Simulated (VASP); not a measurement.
# MgTe (Fm-3m) in VASP: a series of runs

One crystal, MgTe, is run at these levels: PBEsol; tasks: single point.

All numbers are computed with VASP 6.6.1; they aren't measurements. Logs are shortened: lines on timing, memory, paths and dates and some standing lists are left out, and cuts for length are marked.

### 1 The crystal as given

Symmetry: Fm-3m, No. 225, cubic system. The conventional cell has a = 5.945 Å, b = 5.945 Å, c = 5.945 Å, α = 90.00°, β = 90.00°, γ = 90.00°. Mg (site symmetry m-3m) has 6 Te at 2.97 Å as nearest neighbours. Te (site symmetry m-3m) has 6 Mg at 2.97 Å as nearest neighbours.

The cell comes from a database or a generator and needn't be the stable form of this composition.

### 2 Single point, PBEsol

File INCAR:

```
PREC     = Accurate       # precision mode
ENCUT    = 520            # plane-wave cutoff, eV
EDIFF    = 1E-7           # SCF threshold, eV
ISMEAR   = 0              # smearing method
SIGMA    = 0.05           # smearing width, eV
LREAL    = False          # projectors in reciprocal space
LASPH    = True           # aspherical terms in the spheres
NELM     = 80             # most SCF steps
ALGO     = Fast           # electronic algorithm
ISIF     = 2              # what is computed and relaxed
LWAVE    = False          # write WAVECAR
LCHARG   = True           # write CHGCAR
GGA      = PS             # functional
LELF     = True           # ELF
LVHAR    = True         
NBANDS   = 11             # bands
```

File KPOINTS:

```
Automatic mesh
0
Gamma
  12 12 12
```

File POSCAR:

```
MgTe
1.0
    0.0000000000      2.9723952200      2.9723952200
    2.9723952200      0.0000000000      2.9723952200
    2.9723952200      2.9723952200      0.0000000000
Mg Te
1 1
Direct
    0.0000000000      0.0000000000      0.0000000000
    0.5000000000      0.5000000000      0.5000000000
```

Potentials or basis: VASP PAW PBE potentials, release 64 (Mg, Te).

Launch:

```console
$ cat potpaw_PBE.64/Mg/POTCAR potpaw_PBE.64/Te/POTCAR > POTCAR
$ mpirun -np 1 vasp_std > vasp.out
```

OUTCAR:

```text
PREC = Accurate
   ENCUT = 520
   EDIFF = 1E-7
   ISMEAR = 0
   LREAL = False
   LASPH = True
   NELM = 80
   ISIF = 2
   GGA = PS

 ion  position               nearest neighbor table
   1  0.000  0.000  0.000-   2 2.97   2 2.97   2 2.97   2 2.97   2 2.97   2 2.97
   2  0.500  0.500  0.500-   1 2.97   1 2.97   1 2.97   1 2.97   1 2.97   1 2.97

  LATTYP: Found a face centered cubic cell.
 ALAT       =     5.9447904400

  Lattice vectors:

 A1 = (   0.0000000000,   2.9723952200,   2.9723952200)
 A2 = (   2.9723952200,   0.0000000000,   2.9723952200)
 A3 = (   2.9723952200,   2.9723952200,   0.0000000000)

Analysis of symmetry for initial positions (statically):
=====================================================================
 Subroutine PRICEL returns:
 Original cell was already a primitive cell.

 Routine SETGRP: Setting up the symmetry group for a
 face centered cubic supercell.

 Subroutine GETGRP returns: Found 48 space group operations
 (whereof 48 operations were pure point group operations)
 out of a pool of 48 trial point group operations.

The static configuration has the point symmetry O_h .

Analysis of symmetry for dynamics (positions and initial velocities):
=====================================================================
 Subroutine PRICEL returns:
 Original cell was already a primitive cell.

 Routine SETGRP: Setting up the symmetry group for a
 face centered cubic supercell.

 Subroutine GETGRP returns: Found 48 space group operations
 (whereof 48 operations were pure point group operations)
 out of a pool of 48 trial point group operations.

The dynamic configuration has the point symmetry O_h .

 Subroutine INISYM returns: Found 48 space group operations
 (whereof 48 operations are pure point group operations),
 and found     1 'primitive' translations

----------------------------------------------------------------------------------------

                                     Primitive cell

  volume of cell :      52.5230

  direct lattice vectors                    reciprocal lattice vectors
     0.000000000  2.972395220  2.972395220    -0.168214508  0.168214508  0.168214508
     2.972395220  0.000000000  2.972395220     0.168214508 -0.168214508  0.168214508
     2.972395220  2.972395220  0.000000000     0.168214508  0.168214508 -0.168214508

  length of vectors
     4.203601633  4.203601633  4.203601633     0.291356075  0.291356075  0.291356075

  position of ions in fractional coordinates (direct lattice)
     0.000000000  0.000000000  0.000000000
     0.500000000  0.500000000  0.500000000

  ion indices of the primitive-cell ions
   primitive index   ion index
[... 87 lines left out ...]
   EMIN   =  10.00;   EMAX   =-10.00  energy-range for DOS
   EFERMI =   0.00;   METHOD = LEGACY
   ISMEAR =     0;   SIGMA  =   0.05  broadening in eV -4-tet -1-fermi 0-gaus
   EFERMI_NEDOS =   21; number of points for ismear=-14 and -15
   IALGO  =     68    algorithm
   IMIX   =      4    mixing-type and parameters
     AMIX     =   0.40;   BMIX     =  1.00
     AMIX_MAG =   1.60;   BMIX_MAG =  1.00
  volume/ion in A,a.u.               =      26.26       177.22
  Fermi-wavevector in a.u.,A,eV,Ry     =   0.874289  1.652166 10.400035  0.764381
  Thomas-Fermi vector in A             =   1.993799
   LORBIT       =      0    0 simple, 1 ext, 2 COOP (PROOUT), +10 PAW based schemes
   GGA     = PS    functional components
   LHFCALC =     F    Hartree Fock is set to
   AEXX    =    0.0000 exact exchange contribution
   IVDW    =     0    specifies the selected vdW correction
   LEPSILON=     F    determine dielectric tensor
   LRPA    =     F    only Hartree local field effects (RPA)
 non-spin polarized calculation
 RMM-DIIS sequential band-by-band and
 Gauss-broadening in eV      SIGMA  =   0.05
  energy-cutoff  :      520.00
  volume of cell :       52.52
 maximum number of plane-waves:      1428
   NGX = 15   NGY = 15   NGZ = 15

 number of electron       7.9999999 magnetization

 Free energy of the ion-electron system (eV)
  ---------------------------------------------------
  ext. energy  EPLUGINS =         0.00000000
  ---------------------------------------------------
  free energy    TOTEN  =        -6.89901970 eV

  energy without entropy =       -6.89901970  energy(sigma->0) =       -6.89901970

 E-fermi :   4.6970     XC(G=0):  -9.2009

 val. band max:        4.4778223798   @ k =  -0.0833   0.0833   0.0000
 cond. band min:       4.8992884312   @ k =   0.5000   0.5000   0.0000
 fundamental gap:      0.4214660514
 Fermi energy:         4.6970403908

 k-point     1 :       0.0000    0.0000    0.0000
  band No.  band energies     occupation
      1      -6.9832      2.00000
      2       4.4738      2.00000
      3       4.4738      2.00000
      4       4.4738      2.00000
      5       6.5961      0.00000
      6      10.4243      0.00000
      7      10.4243      0.00000
      8      10.4243      0.00000
      9      12.6916      0.00000
     10      12.6920      0.00000
     11      12.9730      0.00000
[... 309 lines left out ...]
 k-point    24 :      -0.4167    0.1667    0.0000
  band No.  band energies     occupation
      1      -5.7427      2.00000
      2      -0.0919      2.00000
      3       2.6500      2.00000
      4       3.6812      2.00000
      5       7.5542      0.00000
      6       9.2194      0.00000
      7       9.5949      0.00000
      8      12.5524      0.00000
      9      13.1137      0.00000
     10      14.2194      0.00000
     11      14.2871      0.00000

 [... further k-points ...]

------------------------ aborting loop because EDIFF is reached ----------------------------------------

  FORCE on cell =-STRESS in cart. coord.  units (eV):
  Direction    XX          YY          ZZ          XY          YZ          ZX
  --------------------------------------------------------------------------------------
  -------------------------------------------------------------------------------------
  Total       -0.3121479     -0.3121479     -0.3121479      0.0000000      0.0000000     -0.0000000
  in kB       -9.5218486     -9.5218486     -9.5218486      0.0000000      0.0000000     -0.0000000
  external PRESSURE =      -9.5218486 kB  Pullay stress =       0.0000000 kB

 VOLUME and BASIS-vectors are now :
 -----------------------------------------------------------------------------
  energy-cutoff  :      520.00
  volume of cell :       52.52
      direct lattice vectors                 reciprocal lattice vectors
     0.000000000  2.972395220  2.972395220    -0.168214508  0.168214508  0.168214508
     2.972395220  0.000000000  2.972395220     0.168214508 -0.168214508  0.168214508
     2.972395220  2.972395220  0.000000000     0.168214508  0.168214508 -0.168214508

 POSITION                                       TOTAL-FORCE (eV/Angst)
 -----------------------------------------------------------------------------------
      0.00000      0.00000      0.00000         0.000000      0.000000      0.000000
      2.97240      2.97240      2.97240        -0.000000     -0.000000     -0.000000
 -----------------------------------------------------------------------------------
    total drift:                               -0.000000     -0.000000      0.000000

  FREE ENERGIE OF THE ION-ELECTRON SYSTEM (eV)
  ---------------------------------------------------
  free  energy   TOTEN  =        -6.8990197005 eV

  energy  without entropy=       -6.8990197005  energy(sigma->0) =       -6.89901970
```

Run time: 27 s. Hardware: 1 thread of Intel Xeon Platinum 8488C (Sapphire Rapids), shared host; peak memory 0.21 GiB.

Results:

```yaml
Free_energy: -6.8990 eV
Pressure: -1.0 GPa
Band_gap_on_the_k_mesh: 0.42 eV, indirect (least direct gap 2.12 eV)
```

Levels at points of the mesh, in eV from the valence-band top:
| k point | band 2 | band 3 | band 4 | band 5 | band 6 | band 7 |
| --- | --- | --- | --- | --- | --- | --- |
| (0.00, 0.00, 0.00) | 0.00 | 0.00 | 0.00 | 2.12 | 5.95 | 5.95 |
| (0.50, 0.00, 0.00) | -4.88 | -0.52 | -0.52 | 3.08 | 4.41 | 4.41 |
| (0.50, 0.50, 0.00) | -4.13 | -1.84 | -1.84 | 0.42 | 3.00 | 10.01 |

Caveat: the PAW data sets were made with another functional, which shifts forces and pressure a little; spin-orbit coupling is left out, which moves the levels of the heavy elements. A k mesh can miss the band edges.

### 3 Single point, PBEsol

File INCAR:

```
PREC = Accurate
ENCUT = 520
EDIFF = 1E-6
ISMEAR = 0
SIGMA = 0.05
LREAL = F
LASPH = T
NELM = 100
ALGO = Fast
ISIF = 2
LWAVE = F
LCHARG = F
GGA = PS
NBANDS = 11
```

File KPOINTS:

```
Automatic mesh
0
Gamma
  10 10 10
```

POSCAR is that of step 2.

Potentials or basis: VASP PAW PBE potentials, release 64 (Mg, Te).

Launch:

```console
$ cat potpaw_PBE.64/Mg/POTCAR potpaw_PBE.64/Te/POTCAR > POTCAR
$ mpirun -np 1 vasp_std > vasp.out
```

Wall time 19 s (1 thread of Intel Xeon Platinum 8488C (Sapphire Rapids), shared host); peak memory 0.19 GiB.

Results (log left out):

* Free energy: -6.8989 eV
* Pressure: -0.9 GPa
* Band gap on the k mesh: 0.43 eV, indirect (least direct gap 2.12 eV)

Levels at points of the mesh, in eV from the valence-band top:
```tsv
k point	band 1	band 2	band 3	band 4	band 5	band 6	band 7	band 8
(0.00, 0.00, 0.00)	-11.46	0.00	0.00	0.00	2.12	5.95	5.95	5.95
(0.50, 0.00, 0.00)	-10.32	-4.88	-0.52	-0.52	3.09	4.41	4.41	6.06
(0.50, 0.50, 0.00)	-9.97	-4.13	-1.83	-1.83	0.43	3.00	10.01	10.01
```

Caveat: the PAW data sets were made with another functional, which shifts forces and pressure a little; spin-orbit coupling is left out, which moves the levels of the heavy elements.
